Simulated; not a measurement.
All numbers below come from DFT PBE, scalar-relativistic, plane waves, PAW. All cells share a 420 eV cutoff and Γ-centred k meshes spaced at most about 0.3 Å⁻¹ (about 0.25 or finer for metals, 2π included). No spin polarisation.

Each guess is relaxed in cell and atoms at zero pressure, on a coarse mesh first where it starts far from rest and then on a converged one. The steps can't lower the symmetry of the start, but it can rise. Energies are static (0 K, no zero-point motion).

This guess for BiBr3 isn't its lowest structure:

```
Bi Br
1.0
     5.02963    0.00000    0.00000
    -2.51482    4.35579    0.00000
     0.00000    0.00000    7.52976
Bi Br
1 3
Direct
  0.00000 0.00000 0.50000
  0.50000 0.00000 0.50000
  0.00000 0.50000 0.50000
  0.50000 0.50000 0.50000
```

Problem. Where does the relaxation end?

Solution. P6/mmm at 41.2 Å³/atom → P6/mmm at 31.9 Å³/atom. Conventional cell: a = 6.278 Å, c = 3.735 Å. Bi is surrounded by 6 Br at 3.14 Å and 2 Bi at 3.73 Å; Br is surrounded by 4 Br at 3.14 Å, 2 Bi at 3.14 Å and 2 Br at 3.73 Å.

```cif
data_structure
_symmetry_space_group_name_H-M 'P6/mmm'
_symmetry_Int_Tables_number 191
_cell_length_a 6.2782
_cell_length_b 6.2782
_cell_length_c 3.7350
_cell_angle_alpha 90.000
_cell_angle_beta 90.000
_cell_angle_gamma 120.000
_cell_volume 127.50
loop_
_atom_site_label
_atom_site_type_symbol
_atom_site_symmetry_multiplicity
_atom_site_Wyckoff_symbol
_atom_site_fract_x
_atom_site_fract_y
_atom_site_fract_z
_atom_site_occupancy
Bi1 Bi 1 b 0.00000 0.00000 0.50000 1
Br1 Br 3 g 0.50000 0.00000 0.50000 1
```

Problem. How far does this end lie above the lowest form of BiBr3 relaxed in the same way, and what is that form?

Solution. It lies 0.80 eV/atom above the lowest of the 5 forms computed, a structure that the Crystallography Open Database (COD) lists. Space group C2/m (No. 12), monoclinic, a = 7.396 Å, b = 12.829 Å, c = 7.700 Å, β = 108.3°. Bi has 6 Br at 2.91 Å; Br on a site of symmetry m has 2 Bi at 2.91 Å; Br on a site of symmetry 1 is surrounded by 2 Bi at 2.91 Å. That form has 43.4 Å³/atom and a gap of 2.89 eV on its mesh; the guess's end has none. Counting Br atoms around Bi (those within 1.25 times the shortest such distance or 1.15 times the sum of covalent radii), the guess's end and the lowest form both have Bi 6.

Weakly bound directions are ill-defined at this level, which has no dispersion term (C2/m), and this can change margins and order among such cells. These runs have no spin–orbit coupling, which can matter for Bi. Kohn–Sham gaps at this level usually fall short of measured ones. The missing spin–orbit coupling can work the other way here. The zero gap of P6/mmm may come from the functional, which often closes small gaps. Some candidate types were left out of the draw beforehand, so a known form may be missing.
